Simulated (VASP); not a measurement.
# CuO (P1) in VASP: reference runs

How does CuO come out in PBE? The cell is run as given and disturbed, then over a range of volumes.

Program: VASP 6.6.1. These are calculated values, not measurements. Logs are shortened: lines on timing, memory, paths and dates and some standing lists are left out, and cuts for length are marked.

## 1. The structure

The typed cell holds 4 atoms: a = 2.988 Å, b = 2.816 Å, c = 5.493 Å, α = 74.89°, β = 74.25°, γ = 66.24°.

The cell comes from a database or a generator and needn't be the stable form of this composition.

## 2. Single point, PBE

File INCAR:

```
ALGO = Normal ; EDIFF = 1E-7
ENCUT = 520 ; GGA = PE
ISIF = 2 ; ISMEAR = -1
LASPH = T ; LCHARG = F
LREAL = F ; LWAVE = F
NBANDS = 25 ; NELM = 100
PREC = Accurate ; SIGMA = 0.05
```

File KPOINTS:

```
k-points
0
Gamma
  10 10 5
```

File POSCAR:

```
CuO
1.0
    0.1896038200     -2.1722883700     -2.0431441000
   -2.0197235200      0.1062952100     -1.9598354900
    2.3832003700      2.2858393900     -4.3894430400
Cu O
2 2
Direct
    0.4562322400      0.5306856300      0.4854117400
    0.9742842800      0.9858673900      0.0243612000
    0.8016626700      0.7447211200      0.7392802400
    0.2678208100      0.2387258700      0.2509468100
```

Potentials or basis: VASP PAW PBE potentials, release 64 (Cu, O).

Started as:

```sh
$ cat potpaw_PBE.64/Cu/POTCAR potpaw_PBE.64/O/POTCAR > POTCAR
$ mpirun -np 1 vasp_std > vasp.out
```

OUTCAR:

```text
EDIFF = 1E-7
   ENCUT = 520
   GGA = PE
   ISIF = 2
   ISMEAR = -1
   LASPH = T
   LREAL = F
   NELM = 100
   PREC = Accurate

 ion  position               nearest neighbor table
   1  0.456  0.531  0.485-   4 1.99   4 2.03   3 2.04   3 2.26   3 2.29   4 2.34
   2  0.974  0.986  0.024-   4 2.08   4 2.09   3 2.11   4 2.12   3 2.26
   3  0.802  0.745  0.739-   1 2.04   2 2.11   2 2.26   1 2.26   1 2.29
   4  0.268  0.239  0.251-   1 1.99   1 2.03   2 2.08   2 2.09   2 2.12   1 2.34

  Warning from LATTYP: Got some problem with cell dimensions!
  Tried to take original basis but could not verify dimensions!
  LATTYP: Found a triclinic cell.
 ALAT       =     3.1749032664
 B/A-ratio  =     2.7251577931
 C/A-ratio  =     2.2383871059
 COS(alpha) =     0.0043496800
 COS(beta)  =     0.6735101966
 COS(gamma) =     0.7129624062

  Lattice vectors:

 A1 = (   2.2093273400,  -2.2785835800,  -0.0833086100)
 A2 = (   8.6319747500,  -0.2053346100,  -0.5530806700)
 A3 = (   0.0157307900,  -6.7367113400,   2.2629903300)

Analysis of symmetry for initial positions (statically):
=====================================================================
 Subroutine PRICEL returns:
 Original cell was already a primitive cell.

 Routine SETGRP: Setting up the symmetry group for a
 triclinic supercell.

 Subroutine GETGRP returns: Found  1 space group operations
 (whereof  1 operations were pure point group operations)
 out of a pool of  2 trial point group operations.

The static configuration has the point symmetry C_1 .

Analysis of symmetry for dynamics (positions and initial velocities):
=====================================================================
 Subroutine PRICEL returns:
 Original cell was already a primitive cell.

 Routine SETGRP: Setting up the symmetry group for a
 triclinic supercell.

 Subroutine GETGRP returns: Found  1 space group operations
 (whereof  1 operations were pure point group operations)
 out of a pool of  2 trial point group operations.

The dynamic configuration has the point symmetry C_1 .

 Subroutine INISYM returns: Found  1 space group operations
 (whereof  1 operations are pure point group operations),
 and found     1 'primitive' translations

----------------------------------------------------------------------------------------

                                     Primitive cell
[... 88 lines left out ...]
   ICHARG =      2    charge: 1-file 2-atom 10-const
   ISPIN  =      1    spin polarized calculation?
   LNONCOLLINEAR =      F non collinear calculations
   LSORBIT =      F    spin-orbit coupling
   LASPH  =      T    aspherical Exc in radial PAW
   ENCUT  =  520.0 eV  38.22 Ry    6.18 a.u.   5.56  5.24 10.21*2*pi/ulx,y,z
   NELM   =    100;   NELMIN=  2; NELMDL= -5     # of ELM steps
   EDIFF  = 0.1E-06   stopping-criterion for ELM
   LREAL  =      F    real-space projection
   EDIFFG = 0.1E-05   stopping-criterion for IOM
   NSW    =      0    number of steps for IOM
   IBRION =     -1    ionic relax: 0-MD 1-quasi-New 2-CG
   NFREE  =      0    steps in history (QN), initial steepest desc. (CG)
   ISIF   =      2    stress and relaxation
   ISYM   =      2    0-nonsym 1-usesym 2-fastsym
   POTIM  = 0.5000    time-step for ionic-motion
   TEBEG  =    0.0;   TEEND  =   0.0 temperature during run
   PSTRESS=    0.0 pullay stress
   NELECT =      34.0000    total number of electrons
   NUPDOWN=      -1.0000    fix difference up-down
   EMIN   =  10.00;   EMAX   =-10.00  energy-range for DOS
   EFERMI =   0.00;   METHOD = LEGACY
   ISMEAR =    -1;   SIGMA  =   0.05  broadening in eV -4-tet -1-fermi 0-gaus
   EFERMI_NEDOS =   21; number of points for ismear=-14 and -15
   IALGO  =     38    algorithm
   IMIX   =      4    mixing-type and parameters
     AMIX     =   0.40;   BMIX     =  1.00
     AMIX_MAG =   1.60;   BMIX_MAG =  1.00
  volume/ion in A,a.u.               =      10.03        67.68
  Fermi-wavevector in a.u.,A,eV,Ry     =   1.549280  2.927715 32.657640  2.400269
  Thomas-Fermi vector in A             =   2.654110
   LORBIT       =      0    0 simple, 1 ext, 2 COOP (PROOUT), +10 PAW based schemes
   GGA     = PE    functional components
   LHFCALC =     F    Hartree Fock is set to
   AEXX    =    0.0000 exact exchange contribution
   IVDW    =     0    specifies the selected vdW correction
   LEPSILON=     F    determine dielectric tensor
   LRPA    =     F    only Hartree local field effects (RPA)
 non-spin polarized calculation
  energy-cutoff  :      520.00
  volume of cell :       40.12
 maximum number of plane-waves:      1099
 NGX is ok and might be reduce to    24
   NGX = 11   NGY = 11   NGZ = 21

 number of electron      34.0000006 magnetization

 Free energy of the ion-electron system (eV)
  ---------------------------------------------------
  ext. energy  EPLUGINS =         0.00000000
  ---------------------------------------------------
  free energy    TOTEN  =       -18.61557158 eV

  energy without entropy =      -18.58544481  energy(sigma->0) =      -18.60050819

 E-fermi :   5.4132     XC(G=0): -12.0886

 val. band max:        5.4119227227   @ k =  -0.3000   0.2000   0.4000
 cond. band min:       5.4138564791   @ k =  -0.1000   0.2000  -0.0000
 fundamental gap:      0.0019337564
 Fermi energy:         5.4131682643

 k-point     1 :       0.0000    0.0000    0.0000
  band No.  band energies     occupation
      1     -13.9189      2.00000
      2     -12.4252      2.00000
      3      -1.7774      2.00000
      4       0.6920      2.00000
      5       1.1122      2.00000
      6       2.2557      2.00000
[... 661 lines left out ...]
     24      17.5350      0.00000
     25      18.8291      0.00000

 [... further k-points ...]
[... 5 lines left out ...]
  --------------------------------------------------------------------------------------
  -------------------------------------------------------------------------------------
  Total       -0.9680970     -0.6904131     -0.8237622      0.3136833      0.4571662      1.9442111
  in kB      -38.6648072    -27.5743959    -32.9002253     12.5281933     18.2587530     77.6498117
  external PRESSURE =     -33.0464761 kB  Pullay stress =       0.0000000 kB

 VOLUME and BASIS-vectors are now :
 -----------------------------------------------------------------------------
  energy-cutoff  :      520.00
  volume of cell :       40.12
      direct lattice vectors                 reciprocal lattice vectors
     0.189603820 -2.172288370 -2.043144100     0.100043116 -0.337428150 -0.121401226
    -2.019723520  0.106295210 -1.959835490    -0.354112254  0.100633265 -0.139855778
     2.383200370  2.285839390 -4.389443040     0.111540179  0.112130328 -0.108866997

 POSITION                                       TOTAL-FORCE (eV/Angst)
 -----------------------------------------------------------------------------------
      0.17150      0.17491     -4.10289         1.119958      0.008521     -1.265967
     -1.74839     -1.95595     -4.02967        -0.781744     -1.034916      0.591290
      0.40972      0.02759     -6.34247         0.064450      0.596747      0.045052
      0.16668      0.01722     -2.11658        -0.402663      0.429649      0.629625
 -----------------------------------------------------------------------------------
    total drift:                               -0.000330      0.000885     -0.000707

  FREE ENERGIE OF THE ION-ELECTRON SYSTEM (eV)
  ---------------------------------------------------
  free  energy   TOTEN  =       -18.6155715818 eV

  energy  without entropy=      -18.5854448054  energy(sigma->0) =      -18.60050819
```

OSZICAR:

```text
N       E                     dE             d eps       ncg     rms          rms(c)
DAV:   1     0.296981867234E+03    0.29698E+03   -0.16208E+04 13264   0.218E+03
DAV:   2     0.118663810056E+02   -0.28512E+03   -0.26454E+03 12883   0.401E+02
DAV:   3    -0.232029123330E+02   -0.35069E+02   -0.32999E+02 15115   0.154E+02
DAV:   4    -0.244610332636E+02   -0.12581E+01   -0.12463E+01 15609   0.317E+01
DAV:   5    -0.244818446188E+02   -0.20811E-01   -0.20800E-01 16072   0.363E+00    0.162E+01
DAV:   6    -0.225409507838E+02    0.19409E+01   -0.34518E+01 17760   0.142E+02    0.153E+01
DAV:   7    -0.191010658319E+02    0.34399E+01   -0.16455E+01 16582   0.111E+02    0.572E+00
DAV:   8    -0.187384627683E+02    0.36260E+00   -0.17891E+00 19512   0.151E+01    0.293E+00
DAV:   9    -0.187196766026E+02    0.18786E-01   -0.26637E-01 19647   0.188E+01    0.287E+00
DAV:  10    -0.186306588223E+02    0.89018E-01   -0.13671E-01 22063   0.151E+01    0.115E+00
DAV:  11    -0.186227333472E+02    0.79255E-02   -0.81237E-02 17891   0.729E+00    0.666E-01
DAV:  12    -0.186173365126E+02    0.53968E-02   -0.27187E-02 19758   0.511E+00    0.356E-01
DAV:  13    -0.186155270132E+02    0.18095E-02   -0.53234E-03 20378   0.178E+00    0.680E-02
DAV:  14    -0.186155931264E+02   -0.66113E-04   -0.70312E-04 19611   0.358E-01    0.445E-02
DAV:  15    -0.186155790917E+02    0.14035E-04   -0.54243E-05 16872   0.857E-02    0.282E-02
DAV:  16    -0.186155718174E+02    0.72743E-05   -0.11950E-05 20789   0.535E-02    0.881E-03
DAV:  17    -0.186155715339E+02    0.28351E-06   -0.49066E-06 20296   0.455E-02    0.763E-04
DAV:  18    -0.186155715818E+02   -0.47858E-07   -0.41106E-07 13237   0.622E-03
   1 F= -.18615572E+02 E0= -.18600508E+02  d E =-.301268E-01
```

It took 1.9 min on 1 thread of Intel Xeon 6975P-C (Granite Rapids), shared host; peak memory 0.32 GiB.

What came out:

```yaml
Free_energy: -18.6156 eV
Pressure: -3.3 GPa
Largest_force: 1.690 eV/Å
Band_gap_on_the_k_mesh: none (metal or under the smearing width)
```

Forces on the atoms (eV/Å):
```
Cu   1.120  0.009 -1.266
Cu  -0.782 -1.035  0.591
O    0.064  0.597  0.045
O   -0.403  0.430  0.630
```

Stress tensor (GPa, compression positive):
```
-3.87  1.25  7.76
 1.25 -2.76  1.83
 7.76  1.83 -3.29
```

Caveat: the run has no spin polarisation; semilocal functionals often make such compounds metallic where correlation or magnetic order opens a gap, which also shifts bond lengths; forces of over 1 eV/Å show positions far from the minimum, so gaps and moduli don't describe the material at rest.

## 3. Single point, PBE

File INCAR:

```
SYSTEM = CuO
ALGO     = Normal         ! electronic algorithm
EDIFF    = 1E-7           ! SCF threshold, eV
ENCUT    = 520            ! plane-wave cutoff, eV
GGA      = PE             ! functional
ISIF     = 2              ! what is computed and relaxed
ISMEAR   = -1             ! smearing method
LASPH    = .True.         ! aspherical terms in the spheres
LCHARG   = .False.        ! write CHGCAR
LREAL    = .False.        ! projectors in reciprocal space
LWAVE    = .False.        ! write WAVECAR
NBANDS   = 25             ! bands
NELM     = 100            ! most SCF steps
PREC     = Accurate       ! precision mode
SIGMA    = 0.05           ! smearing width, eV
```

File KPOINTS:

```
k-points
0
Gamma
  10 10 5
  0 0 0
```

File POSCAR:

```
CuO
1.0
    0.1896038200     -2.1722883700     -2.0431441000
   -2.0197235200      0.1062952100     -1.9598354900
    2.3832003700      2.2858393900     -4.3894430400
Cu O
2 2
Direct
    0.4576730000      0.5306850000      0.4878990000
    0.9948410000      0.9774580000      0.0215080000
    0.8023400000      0.7437110000      0.7381310000
    0.2886510000      0.2380070000      0.2495480000
```

Potentials or basis: VASP PAW PBE potentials, release 64 (Cu, O).

Started as:

```sh
$ cat potpaw_PBE.64/Cu/POTCAR potpaw_PBE.64/O/POTCAR > POTCAR
$ mpirun -np 1 vasp_std > vasp.out
```

OUTCAR:

```text
SYSTEM = CuO
   EDIFF = 1E-7
   ENCUT = 520
   GGA = PE
   ISIF = 2
   ISMEAR = -1
   LASPH = .True.
   LREAL = .False.
   NELM = 100
   PREC = Accurate

 ion  position               nearest neighbor table
   1  0.458  0.531  0.488-   4 1.98   3 2.03   4 2.03   3 2.24   3 2.28
   2  0.995  0.977  0.022-   4 2.09   4 2.11   4 2.12   3 2.12   3 2.27
   3  0.802  0.744  0.738-   1 2.03   2 2.12   1 2.24   2 2.27   1 2.28
   4  0.289  0.238  0.250-   1 1.98   1 2.03   2 2.09   2 2.11   2 2.12

  Warning from LATTYP: Got some problem with cell dimensions!
  Tried to take original basis but could not verify dimensions!
  LATTYP: Found a triclinic cell.
 ALAT       =     3.1749032664
 B/A-ratio  =     2.7251577931
 C/A-ratio  =     2.2383871059
 COS(alpha) =     0.0043496800
 COS(beta)  =     0.6735101966
 COS(gamma) =     0.7129624062

  Lattice vectors:

 A1 = (   2.2093273400,  -2.2785835800,  -0.0833086100)
 A2 = (   8.6319747500,  -0.2053346100,  -0.5530806700)
 A3 = (   0.0157307900,  -6.7367113400,   2.2629903300)

Analysis of symmetry for initial positions (statically):
=====================================================================
 Subroutine PRICEL returns:
 Original cell was already a primitive cell.

[... 170 lines left out ...]
  free energy    TOTEN  =       -18.62950105 eV

  energy without entropy =      -18.59892237  energy(sigma->0) =      -18.61421171

 E-fermi :   5.4139     XC(G=0): -12.0899

 val. band max:        5.4067908313   @ k =   0.1000   0.5000  -0.0000
 cond. band min:       5.4188540839   @ k =  -0.4000   0.0000   0.4000
 fundamental gap:      0.0120632526
 Fermi energy:         5.4138771765

 k-point     1 :       0.0000    0.0000    0.0000
  band No.  band energies     occupation
      1     -13.8743      2.00000
      2     -12.4634      2.00000
      3      -1.7678      2.00000
      4       0.7502      2.00000
      5       1.1424      2.00000
      6       2.2552      2.00000
[... 661 lines left out ...]
     24      17.4966      0.00000
     25      18.8379      0.00000

 [... further k-points ...]
[... 5 lines left out ...]
  --------------------------------------------------------------------------------------
  -------------------------------------------------------------------------------------
  Total       -1.0044177     -0.6830036     -0.8419308      0.3529979      0.3671514      1.9267099
  in kB      -40.1154212    -27.2784685    -33.6258572     14.0983764     14.6636520     76.9508339
  external PRESSURE =     -33.6732490 kB  Pullay stress =       0.0000000 kB

 VOLUME and BASIS-vectors are now :
 -----------------------------------------------------------------------------
  energy-cutoff  :      520.00
  volume of cell :       40.12
      direct lattice vectors                 reciprocal lattice vectors
     0.189603820 -2.172288370 -2.043144100     0.100043116 -0.337428150 -0.121401226
    -2.019723520  0.106295210 -1.959835490    -0.354112254  0.100633265 -0.139855778
     2.383200370  2.285839390 -4.389443040     0.111540179  0.112130328 -0.108866997

 POSITION                                       TOTAL-FORCE (eV/Angst)
 -----------------------------------------------------------------------------------
      0.17770      0.17747     -4.11675         0.999180     -0.107965     -1.218477
     -1.73431     -2.00802     -4.04267        -0.742495     -0.907338      0.503361
      0.40915      0.02339     -6.33683         0.055807      0.738904      0.082859
      0.16874     -0.03131     -2.15159        -0.312493      0.276400      0.632257
 -----------------------------------------------------------------------------------
    total drift:                                0.000534      0.001434     -0.000496

  FREE ENERGIE OF THE ION-ELECTRON SYSTEM (eV)
  ---------------------------------------------------
  free  energy   TOTEN  =       -18.6295010544 eV

  energy  without entropy=      -18.5989223740  energy(sigma->0) =      -18.61421171
```

Wall time 1.9 min (1 thread of Intel Xeon 6975P-C (Granite Rapids), shared host); peak memory 0.32 GiB.

Results:

| Quantity | Value |
| --- | --- |
| Free energy | -18.6295 eV |
| Pressure | -3.4 GPa |
| Largest force | 1.579 eV/Å |
| Band gap on the k mesh | none (metal or under the smearing width) |

Forces in eV/Å, atoms in the order of the input:
```
Cu   0.999 -0.108 -1.218
Cu  -0.742 -0.907  0.503
O    0.056  0.739  0.083
O   -0.312  0.276  0.632
```

Levels at points of the mesh, in eV from the Fermi level:
```
           k point  band 14  band 15  band 16  band 17  band 18  band 19  band 20  band 21
(0.00, 0.00, 0.00)    -1.53    -1.08    -0.92     0.33     0.62     1.15     6.11     8.34
(0.50, 0.00, 0.00)    -1.38    -0.91    -0.65    -0.32    -0.12     6.61     6.92     8.36
(0.00, 0.50, 0.00)    -1.23    -0.90    -0.66    -0.27    -0.14     6.89     7.08     8.58
(0.50, 0.50, 0.00)    -1.54    -1.41    -1.12     0.48     0.80     5.17     5.60     9.95
```

Caveat: the run has no spin polarisation; semilocal functionals often make such compounds metallic where correlation or magnetic order opens a gap, which also shifts bond lengths.

## 4. Equation of state, PBE, 9.43 Å³/atom

File INCAR:

```
PREC = Accurate ; ENCUT = 520
EDIFF = 1E-7 ; ISMEAR = -1
SIGMA = 0.05 ; LREAL = False
LASPH = True ; NELM = 80
ALGO = Normal ; ISIF = 2
LWAVE = False ; LCHARG = False
GGA = PE ; NBANDS = 25
```

File KPOINTS:

```
regular mesh
0
Gamma
  10 10 5
```

File POSCAR:

```
CuO
1.0
    0.1857332682     -2.1279435114     -2.0014355785
   -1.9784931036      0.1041253111     -1.9198276214
    2.3345499767      2.2391765132     -4.2998374270
Cu O
2 2
Direct
    0.4562322400      0.5306856300      0.4854117400
    0.9742842800      0.9858673900      0.0243612000
    0.8016626700      0.7447211200      0.7392802400
    0.2678208100      0.2387258700      0.2509468100
```

Started as:

```sh
$ cat potpaw_PBE.64/Cu/POTCAR potpaw_PBE.64/O/POTCAR > POTCAR
$ mpirun -np 1 vasp_std > vasp.out
```

Wall time 1.8 min (1 thread of Intel Xeon 6975P-C (Granite Rapids), shared host); peak memory 0.31 GiB.

Results (log left out):

```yaml
Free_energy: -18.5843 eV
Pressure: 7.6 GPa
Largest_force: 2.089 eV/Å
Band_gap_on_the_k_mesh: none (metal or under the smearing width)
```

Caveat: the run has no spin polarisation; semilocal functionals often make such compounds metallic where correlation or magnetic order opens a gap, which also shifts bond lengths; forces of over 1 eV/Å show positions far from the minimum, so gaps and moduli don't describe the material at rest.

## 5. Equation of state, PBE, 9.63 Å³/atom

File INCAR:

```
PREC = Accurate
ENCUT = 520
EDIFF = 1E-7
ISMEAR = -1
SIGMA = 0.05
LREAL = False
LASPH = True
NELM = 80
ALGO = Normal
ISIF = 2
LWAVE = False
LCHARG = False
GGA = PE
NBANDS = 25
```

File KPOINTS:

```
Automatic mesh
0
Gamma
  10 10 5
```

File POSCAR:

```
CuO
1.0
    0.1870412921     -2.1429295228     -2.0155306596
   -1.9924266127      0.1048586121     -1.9333479797
    2.3509910112      2.2549458814     -4.3301189699
Cu O
2 2
Direct
    0.4562322400      0.5306856300      0.4854117400
    0.9742842800      0.9858673900      0.0243612000
    0.8016626700      0.7447211200      0.7392802400
    0.2678208100      0.2387258700      0.2509468100
```

Started as:

```sh
$ cat potpaw_PBE.64/Cu/POTCAR potpaw_PBE.64/O/POTCAR > POTCAR
$ mpirun -np 1 vasp_std > vasp.out
```

Run time: 1.8 min. Hardware: 1 thread of Intel Xeon 6975P-C (Granite Rapids), shared host; peak memory 0.31 GiB.

The run converged. Its results:

| Property | Result |
| --- | --- |
| Free energy | -18.6133 eV |
| Pressure | 3.5 GPa |
| Largest force | 1.946 eV/Å |
| Band gap on the k mesh | none (metal or under the smearing width) |

Caveat: the run has no spin polarisation; semilocal functionals often make such compounds metallic where correlation or magnetic order opens a gap, which also shifts bond lengths; forces of over 1 eV/Å show positions far from the minimum, so gaps and moduli don't describe the material at rest.

(Continued in part 2 of 2.)
